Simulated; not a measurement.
Crystal: LuSb.

```
CELL_PARAMETERS angstrom
0.00000 3.03933 3.03933
3.03933 0.00000 3.03933
3.03933 3.03933 0.00000
ATOMIC_POSITIONS crystal
Lu 0.00000 0.00000 0.00000
Sb 0.50000 0.50000 0.50000
```

The cell is a database's computed one.

| Item | Value |
| --- | --- |
| Program | unnamed code |
| Task | relaxation of cell and atoms |
| Functional | HSEsol |
| Potentials or basis | built-in PAW |
| Cutoff | 420 eV (not typed: the program's choice for these potentials) |
| k mesh | 4 × 4 × 4 |
| Occupations | fermi-dirac, width 0.05 eV |
| Spin | no spin polarisation |

At the start: volume 28.08 Å³/atom.

**Question.** Where does the relaxation end?

**Answer.** It ends after 5 steps and the volume is 27.35 Å³/atom (-2.6 %); space group Fm-3m (No. 225, to 0.05 Å).

The path:
| step | energy change (eV) | largest force (eV/Å) | volume (Å³) |
| --- | --- | --- | --- |
| 1 | 0.0000 | 0.0000 | 56.15 |
| 2 | -0.0017 | 0.0000 | 53.37 |
| 3 | -0.0088 | 0.0000 | 54.76 |
| 4 | -0.0088 | 0.0000 | 54.71 |
| 5 | -0.0084 | 0.0000 | 54.71 |

Final structure:
```xyz
2
Lattice="0.0000 3.0131 3.0131 3.0131 0.0000 3.0131 3.0131 3.0131 0.0000" Properties=species:S:1:pos:R:3 pbc="T T T"
Lu    0.0000    0.0000    0.0000
Sb    3.0131    3.0131    3.0131
```

Caveat: the k mesh is coarse (spacing up to 0.45 Å⁻¹), so the values aren't converged, least of all with exact exchange; the plane-wave basis is chosen anew once the cell has moved, so the energies of steps on either side of that aren't comparable; the PAW data sets come from PBE, with cores solved anew for the run's functional, which leaves a small shift of forces and pressure.

Cost: the HSEsol cell relaxation behind this (2 atoms in its input) took 40 s (wall time) on 2 threads of Intel Xeon 6975P-C (Granite Rapids), with a peak memory of 0.9 GiB. Command: `dft run input.yaml --threads 2 --pin off --max-ram 5632MiB --backend cpu --events-out ev --progress --plain --runs-dir out`. The host was shared with other jobs. The program was a development build.
